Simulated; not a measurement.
CrB2:

```
CELL_PARAMETERS angstrom
2.97000 0.00000 0.00000
-1.48500 2.57210 0.00000
0.00000 0.00000 3.07000
ATOMIC_POSITIONS crystal
Cr 0.00000 0.00000 0.00000
B 0.66667 0.33333 0.50000
B 0.33333 0.66667 0.50000
```

```yaml
Program: an electronic-structure code
Task: relaxation of cell and atoms
Functional: BLYP
Dispersion: D3(BJ)
Potentials_or_basis: built-in PAW
Cutoff: "420 eV (not typed: the program's choice for these potentials)"
k_mesh: 10 × 10 × 9
Occupations: fermi-dirac, width 0.05 eV
Spin: collinear spin, ferromagnetic start
Starting_moments: "[3.0, 0.0, 0.0] μB"
```

At the start: volume 7.82 Å³/atom.

Q: Where does the relaxation end?

A: It ends after 8 steps and the volume is 7.46 Å³/atom (-4.6 %); space group P6/mmm (No. 191, to 0.05 Å); moment 1.05 μB per cell.

Step by step:
```
step  energy change (eV)  largest force (eV/Å)  volume (Å³)
   1              0.0000                0.0000        23.45
   2             -0.0318                0.0000        22.88
   3             -0.0418                0.0000        22.35
   4             -0.0418                0.0000        22.38
   5             -0.0418                0.0000        22.38
   6             -0.0401                0.0000        22.38
   7             -0.0401                0.0000        22.37
   8             -0.0401                0.0000        22.37
```

Final structure:
```
Cr B
1.0
     2.92150    0.00000    0.00000
    -1.46075    2.53009    0.00000
     0.00000    0.00000    3.02691
Cr B
1 2
Direct
  0.00000 0.00000 0.00000
  0.66667 0.33333 0.50000
  0.33333 0.66667 0.50000
```

Caveat: the plane-wave basis is chosen anew once the cell has moved, so the energies of steps on either side of that aren't comparable; the pressure holds a Pulay correction of +0.3 GPa for the finite cutoff; a cell with one magnetic atom can't hold antiferromagnetic order, which such compounds often take; pairwise dispersion overbinds metals, which lowers pressure and volume; the PAW data sets come from PBE, with cores solved anew for the run's functional, which leaves a small shift of forces and pressure.

The BLYP+D3(BJ) cell relaxation behind this (3 atoms in its input) needed 11 s on 2 threads of Intel Xeon Platinum 8488C (Sapphire Rapids), with a peak memory of 0.41 GiB. The command was `dft run input.yaml --threads 2 --pin off --max-ram 5632MiB --backend cpu --events-out ev --progress --plain --runs-dir out`. The host was shared, so the time is rough. The program was a development build.
